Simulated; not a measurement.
**ZrGeSe (P4/nmm) under several functionals**

Plane-wave DFT with scalar-relativistic PAW potentials. The same structure was relaxed (cell and atoms, symmetry kept) in separate runs at each level. No spin polarisation.

How do the levels LDA, PBE, PBE+D3(BJ) compare?

| level | cutoff (eV) | k mesh | V (Å³/atom) | a (Å) | c (Å) | B0 (GPa) |
| --- | --- | --- | --- | --- | --- | --- |
| LDA | 420 | 10×10×4 | 18.254 | 3.653 | 8.205 | – |
| PBE+D3(BJ) | 420 | 10×10×4 | 18.743 | 3.688 | 8.270 | – |
| PBE | 420 | 10×10×4 | 19.459 | 3.730 | 8.392 | 100 |

The usual order of volumes, LDA < PBE, holds here (18.254, 19.459 Å³/atom). As a rule LDA overbinds; PBE's gradient term for exchange weakens bonds. Adding D3 to PBE changes the volume by -3.7 %; the term is attractive, so it pulls cells in. In metals the pairwise form ignores screening by the conduction electrons and often pulls in too far.

1 further run of this set didn't finish or converge.

Time and hardware: 9 of the runs behind this (inputs of 6 atoms) needed 57 s to 3.8 min of wall time each (median 1.9 min), on one thread of Arm Neoverse V1 (where recorded). Some hosts were shared with other jobs. The program was a development build.
